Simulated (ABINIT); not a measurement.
# CaSi3Ir (I4mm) in ABINIT: reference runs

Aim: a first look at CaSi3Ir with PBE, on the cell as given.

Program: ABINIT 10.8.3 (patched build). These are calculated values, not measurements. Logs are shortened: lines on timing, memory, paths and dates and some standing lists are left out, and cuts for length are marked. The log counts tension as positive stress, the text compression.

**1. The crystal as given**

The structure is tetragonal, space group I4mm (No. 107). The conventional cell has a = 4.189 Å, b = 4.189 Å, c = 9.887 Å, α = 90.00°, β = 90.00°, γ = 90.00°. Ir (site symmetry 4mm) has 5 Si at 2.35 to 2.37 Å as nearest neighbours. Around Ca (site symmetry 4mm) lie 12 Si at 3.10 to 3.31 Å and 5 Ir at 3.30 to 3.49 Å. Around Si (site symmetry 2mm) lie 2 Ir at 2.37 Å and 2 Si at 2.57 Å. Si (site symmetry 4mm) has 1 Ir at 2.35 Å and 4 Si at 2.57 Å as nearest neighbours.

The cell is a database's computed one.

**2. Single point, PBE**

run.abi

```
# Pseudopotentials
pp_dirpath "./"
pseudos "Ir.GGA_PBE-JTH.xml, Ca.GGA_PBE-JTH.xml, Si.GGA_PBE-JTH.xml"

# Structure
structure "poscar:POSCAR"
natom 5

# Plane-wave basis
ecut 19.0
pawecutdg 38.0

# k points
kptopt 1
ngkpt 9 9 9
nshiftk 1
shiftk 0.0 0.0 0.0

# Exchange and correlation
ixc 11

# Bands and occupations
nband 23
occopt 3
tsmear 0.05 eV

# SCF cycle
nstep 100
tolvrs 1.0e-9

# Output
iomode 3
prtwf 0
prteig 0
prtebands 0
prtden 1
prtvha 1
prtvclmb 1
prtpot 1
```

POSCAR

```
CaSi3Ir
1.0
   -2.0945033000      2.0945033000      4.9432824400
    2.0945033000     -2.0945033000      4.9432824400
    2.0945033000      2.0945033000     -4.9432824400
Ir Ca Si
1 1 3
Direct
    0.6471182400      0.6471182400      0.0000000000  Ir
    0.9999746500      0.9999746500      0.0000000000  Ca
    0.7590425900      0.2590425900      0.5000000000  Si
    0.2590425900      0.7590425900      0.5000000000  Si
    0.4089519400      0.4089519400      0.0000000000  Si
```

Potentials or basis: JTH PAW PBE v2.0.

Command:

```
abinit run.abi > log 2>&1
```

run.abo:

```text
.Version 10.8.3 of ABINIT
 Symmetries : space group I4 m m (#107); Bravais tI (body-center tetrag.)
================================================================================
 Values of the parameters that define the memory need of the present run
     intxc =       0    ionmov =       0      iscf =      17    lmnmax =      18
     lnmax =       6     mgfft =      45  mpssoang =       3    mqgrid =    3001
     natom =       5  nloc_mem =       2    nspden =       1   nspinor =       1
    nsppol =       1      nsym =       8    n1xccc =       1    ntypat =       3
    occopt =       3   xclevel =       2
       mpw =        2330          nfft =       91125          nkpt =          75
 PAW method is used; the additional fine FFT grid is defined by:
   mgfftf=        64    nfftf =    262144
================================================================================
================================================================================

--------------------------------------------------------------------------------
------------- Echo of variables that govern the present computation ------------
--------------------------------------------------------------------------------
 -outvars: echo values of preprocessed input variables --------
            acell      1.0000000000E+00  1.0000000000E+00  1.0000000000E+00 Bohr
              amu      1.92220000E+02  4.00780000E+01  2.80855000E+01
             ecut      1.90000000E+01 Hartree
                       outvar_i_n : Printing only first  50 k-points.
              ixc          11
                       outvar_i_n : Printing only first  50 k-points.
         kptrlatt        9    0    0      0    9    0      0    0    9
          kptrlen      7.12446769E+01
            natom           5
            nband          23
            ngfft          45      45      45
          ngfftdg          64      64      64
             nkpt          75
            nstep         100
             nsym           8
           ntypat           3
                       prtocc : prtvol=0, do not print more k-points.
           occopt           3
        pawecutdg      3.80000000E+01 Hartree
         pawxcdev           0
        prtebands           0
           prteig           0
           prtpot           1
         prtvclmb           1
           prtvha           1
            prtwf           0
            rprim     -3.9580376068E+00  3.9580376068E+00  9.3414499746E+00
                       3.9580376068E+00 -3.9580376068E+00  9.3414499746E+00
                       3.9580376068E+00  3.9580376068E+00 -9.3414499746E+00
          spgroup         107
           tolvrs      1.00000000E-09
           tsmear      1.83746611E-03 Hartree
            typat      1  2  3  3  3
           useylm           1
                       outvars : Printing only first  50 k-points.
           xangst     -1.2485087062E-16  9.0437630249E-17  6.3977764648E+00
                      -1.1431081181E-16  6.1132944353E-17  9.8863142556E+00
                       0.0000000000E+00  2.0945033000E+00  2.5610413727E+00
                       2.0945033000E+00  2.3253657888E-16  2.5610413727E+00
                       3.1180352426E-17 -5.2928095791E-17  4.0431298876E+00
            xcart     -2.3593395205E-16  1.7090235265E-16  1.2090045333E+01
                      -2.1601612755E-16  1.1552452210E-16  1.8682426338E+01
                       0.0000000000E+00  3.9580376068E+00  4.8396667916E+00
                       3.9580376068E+00  4.3943044834E-16  4.8396667916E+00
                       5.8922326594E-17 -1.0001960541E-16  7.6404081791E+00
             xred      6.4711824000E-01  6.4711824000E-01 -8.2151315707E-18
                       9.9997465000E-01  9.9997465000E-01 -1.2694624891E-17
                       7.5904259000E-01  2.5904259000E-01  5.0000000000E-01
                       2.5904259000E-01  7.5904259000E-01  5.0000000000E-01
                       4.0895194000E-01  4.0895194000E-01 -5.1916230845E-18
            znucl       77.00000   20.00000   14.00000

================================================================================

 chkinp: Checking input parameters for consistency.

================================================================================
== DATASET  1 ==================================================================

--- !DatasetInfo
iteration_state: {dtset: 1, }
dimensions: {natom: 5, nkpt: 75, mband: 23, nsppol: 1, nspinor: 1, nspden: 1, mpw: 2330, }
cutoff_energies: {ecut:  19.0, pawecutdg:  38.0, }
electrons: {nelect:   3.70000000E+01, charge:   0.00000000E+00, occopt:   3.00000000E+00, tsmear:   1.83746611E-03, }
meta: {optdriver: 0, ionmov: 0, optcell: 0, iscf: 17, paral_kgb: 0, }
[... 141 lines left out ...]
 Atom  Sphere_radius  Integrated_density
    1        2.51066         13.83455376
    2        1.91415          7.43954455
    3        1.90945          1.52096807
    4        1.90945          1.52096807
    5        1.90945          1.53530228

================================================================================

 ----iterations are completed or convergence reached----

 Mean square residual over all n,k,spin=   67.690E-09; max=  34.392E-06
 reduced coordinates (array xred) for    5 atoms
       0.647118240000      0.647118240000     -0.000000000000
       0.999974650000      0.999974650000     -0.000000000000
       0.759042590000      0.259042590000      0.500000000000
       0.259042590000      0.759042590000      0.500000000000
       0.408951940000      0.408951940000     -0.000000000000
 rms dE/dt=  1.7111E-02; max dE/dt=  2.5912E-02; dE/dt below (all hartree)
    1       0.025912128301      0.025912128301     -0.025912128301
    2       0.005102776561      0.005102776561     -0.005102776561
    3      -0.018939069824     -0.018939069824      0.018939069824
    4      -0.018939069824     -0.018939069824      0.018939069824
    5       0.007000720678      0.007000720678     -0.007000720678

 cartesian coordinates (angstrom) at end:
    1     -0.00000000000000     0.00000000000000     6.39777646479141
    2     -0.00000000000000     0.00000000000000     9.88631425558029
    3      0.00000000000000     2.09450330000000     2.56104137271824
    4      2.09450330000000     0.00000000000000     2.56104137271824
    5      0.00000000000000    -0.00000000000000     4.04312988761187

 cartesian forces (hartree/bohr) at end:
    1      0.00000000000000     0.00000000000000    -0.00277094361082
    2     -0.00000000000000     0.00000000000000    -0.00054330745192
    3      0.00000000000000     0.00000000000000     0.00203036649067
    4     -0.00000000000000    -0.00000000000000     0.00203036649067
    5     -0.00000000000000     0.00000000000000    -0.00074648191860
 frms,max,avg= 1.0575230E-03 2.7709436E-03   0.000E+00  0.000E+00 -2.944E-06 h/b

 cartesian forces (eV/Angstrom) at end:
    1      0.00000000000000     0.00000000000000    -0.14248764942531
    2     -0.00000000000000     0.00000000000000    -0.02793799247179
    3      0.00000000000000     0.00000000000000     0.10440564275555
    4     -0.00000000000000    -0.00000000000000     0.10440564275555
    5     -0.00000000000000     0.00000000000000    -0.03838564361401
 frms,max,avg= 5.4380018E-02 1.4248765E-01   0.000E+00  0.000E+00 -1.514E-04 e/A
 length scales=  1.000000000000  1.000000000000  1.000000000000 bohr
              =  0.529177210544  0.529177210544  0.529177210544 angstroms
 Fermi (or HOMO) energy (hartree) =   0.31088   Average Vxc (hartree)=  -0.39570
 Eigenvalues (hartree) for nkpt=  75  k points:
 kpt#   1, nband= 23, wtk=  0.00137, kpt=  0.0000  0.0000  0.0000 (reduced coord)
  -1.48942   -1.48845   -1.48845   -1.17564   -0.48120   -0.47827   -0.47827   -0.12936
   0.06538    0.07659    0.12451    0.12451    0.15726    0.20937    0.21715    0.22388
   0.26846    0.26846    0.33311    0.33311    0.34430    0.42300    0.45882
      occupation numbers for kpt#   1
   2.00000    2.00000    2.00000    2.00000    2.00000    2.00000    2.00000    2.00000
   2.00000    2.00000    2.00000    2.00000    2.00000    2.00000    2.00000    2.00000
   2.00000    2.00000    0.00001    0.00001    0.00000    0.00000    0.00000
 prteigrs : prtvol=0 or 1, do not print more k-points.

--- !EnergyTerms
iteration_state     : {dtset: 1, }
comment             : Components of total free energy in Hartree
kinetic             :  2.46625408179724E+01
hartree             :  2.92091216536465E+01
xc                  : -1.54795747440939E+01
Ewald energy        : -9.36322128415299E+01
psp_core            :  4.13874863466779E+00
local_psp           : -9.09443696910938E+01
PAW spherical_terms :  1.58797471867626E+01
internal            : -1.26165998983668E+02
'-kT*entropy'       : -5.91960627130526E-04
total_energy        : -1.26166590944295E+02
total_energy_eV     : -3.43316783752391E+03
...

--- !EnergyTermsDC
iteration_state     : {dtset: 1, }
comment             : '"Double-counting" decomposition of free energy'
band_energy         : -1.07806000329437E+01
Ewald energy        : -9.36322128415299E+01
psp_core            :  4.13874863466779E+00
xc_dc               : -2.90447777758339E+01
PAW spherical_terms :  3.15284225422618E+00
internal            : -1.26165999761413E+02
'-kT*entropy'       : -5.91960627130526E-04
total_energy_dc     : -1.26166591722041E+02
total_energy_dc_eV  : -3.43316785868744E+03
...

--- !EnergyTermsWithPAWCore
iteration_state     : {dtset: 1, }
comment             : 'Components of total free energy, including PAW core contributions'
Total energy        : -1.93785062869600E+04
Total energy DC     : -1.93785062877377E+04
Total energy (eV)   : -5.27316019444639E+05
Total energy DC (eV): -5.27316019465803E+05
...

 Cartesian components of stress tensor (hartree/bohr^3)
  sigma(1 1)= -5.82112036E-05  sigma(3 2)=  0.00000000E+00
  sigma(2 2)= -5.82112036E-05  sigma(3 1)=  0.00000000E+00
  sigma(3 3)= -4.55661304E-05  sigma(2 1)=  0.00000000E+00

-Cartesian components of stress tensor (GPa)         [Pressure=  1.5886E+00 GPa]
- sigma(1 1)= -1.71263274E+00  sigma(3 2)=  0.00000000E+00
- sigma(2 2)= -1.71263274E+00  sigma(3 1)=  0.00000000E+00
- sigma(3 3)= -1.34060184E+00  sigma(2 1)=  0.00000000E+00

== END DATASET(S) ==============================================================
================================================================================

 -outvars: echo values of variables after computation  --------
            acell      1.0000000000E+00  1.0000000000E+00  1.0000000000E+00 Bohr
           etotal     -1.2616659172E+02
            fcart      4.9608908317E-19  5.1777312662E-19 -2.7709436108E-03
                      -1.5425538055E-19  8.4269097401E-20 -5.4330745192E-04
                       9.4027609743E-20  1.1571165319E-19  2.0303664907E-03
                      -3.4884887028E-19 -7.6084569583E-19  2.0303664907E-03
                      -8.7012442088E-20  4.3091818610E-20 -7.4648191860E-04
            rprim     -3.9580376068E+00  3.9580376068E+00  9.3414499746E+00
                       3.9580376068E+00 -3.9580376068E+00  9.3414499746E+00
                       3.9580376068E+00  3.9580376068E+00 -9.3414499746E+00
           strten     -5.8211203565E-05 -5.8211203565E-05 -4.5566130395E-05
                       0.0000000000E+00  0.0000000000E+00  0.0000000000E+00
           xangst     -1.2485087062E-16  9.0437630249E-17  6.3977764648E+00
                      -1.1431081181E-16  6.1132944353E-17  9.8863142556E+00
                       0.0000000000E+00  2.0945033000E+00  2.5610413727E+00
                       2.0945033000E+00  2.3253657888E-16  2.5610413727E+00
                       3.1180352426E-17 -5.2928095791E-17  4.0431298876E+00
             xred      6.4711824000E-01  6.4711824000E-01 -8.2151315707E-18
                       9.9997465000E-01  9.9997465000E-01 -1.2694624891E-17
                       7.5904259000E-01  2.5904259000E-01  5.0000000000E-01
                       2.5904259000E-01  7.5904259000E-01  5.0000000000E-01
                       4.0895194000E-01  4.0895194000E-01 -5.1916230845E-18
 Calculation completed.
```

It took 12 min on 1 thread of Arm Neoverse V1, shared host; peak memory 0.31 GiB.

What came out:

- Free energy: -3433.1679 eV
- Pressure: 1.6 GPa
- Largest force: 0.142 eV/Å
- Band gap on the k mesh: none (metal or under the smearing width)
- Valence electrons inside the program's atomic spheres: Ir 13.83; Ca 7.44; Si 1.52, 1.54

Forces in eV/Å, atoms in the order of the input:
```
Ir   0.000  0.000 -0.142
Ca   0.000  0.000 -0.028
Si   0.000  0.000  0.104
Si   0.000  0.000  0.104
Si   0.000  0.000 -0.038
```

Stress tensor (GPa, compression positive):
```
1.71 0.00 0.00
0.00 1.71 0.00
0.00 0.00 1.34
```

The run has no spin-orbit coupling, so splittings on Ir are missing.
